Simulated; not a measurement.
Write the native input for the program that does the following.

```yaml
Task: single point
Functional: PBE
Potentials_or_basis: built-in PAW
Cutoff: "420 eV (not typed: the program's choice for these potentials)"
k_mesh: 6 × 6 × 5
Occupations: gaussian, width 0.011 eV
Spin: no spin polarisation
```

Crystal: BaAs2Pd2.

```xyz
5
Lattice="4.3761 0.0000 0.0000 0.0000 4.3761 0.0000 0.0000 0.0000 5.7855" Properties=species:S:1:pos:R:3 pbc="T T T"
Ba    0.0000    0.0000    0.0000
Pd    0.0000    2.1881    2.8927
Pd    2.1881    0.0000    2.8927
As    2.1881    2.1881    1.5927
As    2.1881    2.1881    4.1928
```

The cell is a database's computed one.

The input as run:

input.yaml

```yaml
crystal:
  lattice:
    - [4.37614244, 0.0, 0.0]
    - [0.0, 4.37614244, 0.0]
    - [0.0, 0.0, 5.78547594]
  atoms:
    - { symbol: Ba, position: [0.0, 0.0, 0.0] }
    - { symbol: Pd, position: [0.0, 0.5, 0.5] }
    - { symbol: Pd, position: [0.5, 0.0, 0.5] }
    - { symbol: As, position: [0.5, 0.5, 0.27529316] }
    - { symbol: As, position: [0.5, 0.5, 0.72470684] }
hamiltonian:
  xc: pbe
  pseudopotentials: { kind: paw }
kpoints:
  mp_grid: { grid: [6, 6, 5] }
scf:
  occupations: { method: gaussian, width: 0.011 }
output:
  forces: true
  stress: true
  eigenvalues: true
  write_density: true
  write_potential: true
  elf: true
  volumetric_format: npy
```

Potentials or basis: built-in PAW.

Launch:

```bash
$ dft run input.yaml --threads 2 --pin off --max-ram 5632MiB --backend cpu --events-out ev --progress --plain --runs-dir out
```

It gave:

```yaml
Pressure: 2.5 GPa
Largest_force: 0.611 eV/Å
Band_gap_on_the_k_mesh: none (metal or under the smearing width)
```

Wall time 3.1 s on 2 threads of Intel(R) Xeon(R) 6975P-C (Granite Rapids), on a shared host, peak memory 0.51 GiB.
